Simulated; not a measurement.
## ScAu$_{2}$: pressure against volume

ScAu$_{2}$, I4/mmm, a = 3.570 Å, c = 8.815 Å. The structure is a Materials Project entry; whether it is the stable form wasn't checked. The program: PBE, PAW, 420 eV, Γ-centred 16×16×16 mesh on 3 atoms, Gaussian smearing 0.10 eV; no spin polarisation. Shape and atoms are relaxed at each volume; pressure is positive in compression.

```
V (Å³/atom) P (GPa)
     16.473    20.93
     17.035    14.18
     17.597     8.56
     18.158     3.90
     18.720    -0.01
     19.281    -3.24
     19.843    -5.92
     20.592        ?
```

Q: Take V0 = 18.720 Å³/atom, count pressures from its P0 = -0.01 GPa, fit the third-order Birch–Murnaghan form to the other rows, and predict the missing pressure.

A: With the Eulerian strain f = ½[(V0/V)^(2/3) − 1] and y = (P − P0)/[3f(1 + 2f)^(5/2)], the form is the line y = B0 + 1.5 B0 (B0′ − 4) f. Rows (f, y): 0.04449, 126.8; 0.03245, 124.6; 0.02105, 122.4; 0.01026, 120.7; -0.00975, 116.0; -0.01905, 114.0. Means f = 0.01324, y = 120.75; Σ(Δf)² = 0.002987, ΣΔfΔy = 0.6032; the slope is their ratio. y = 118.1 + 202.0 f GPa, so B0 = 118.1 GPa and B0′ = 4 + 2 × (202.0)/(3 × 118.1) = 5.14. At V = 20.592, f = -0.03078, y = 111.88 and P = -8.82 GPa. The run gave -8.78 GPa, so the fit is 0.04 GPa too low, within twice the rms miss on the fitted rows (0.02 GPa). The form still works here, 22 % of the fitted range beyond its end.

Spin–orbit coupling is left out, which can shift energies with elements as heavy as these.

Wall times with 3 atoms in the input, where recorded: PBE fixed-volume relaxation (7 runs), 75 s to 1.7 min each; PBE cell relaxation, 2.1 min. They ran on one thread of Intel Xeon Platinum 8375C (Ice Lake). Launch command: `dft run input.yaml --threads 1 --pin off --max-ram 2560MiB --backend cpu --events-out ev --progress --plain --runs-dir out`. The times give a sense of scale, and aren't a controlled comparison. The hosts were shared with other jobs. The program was a development build.
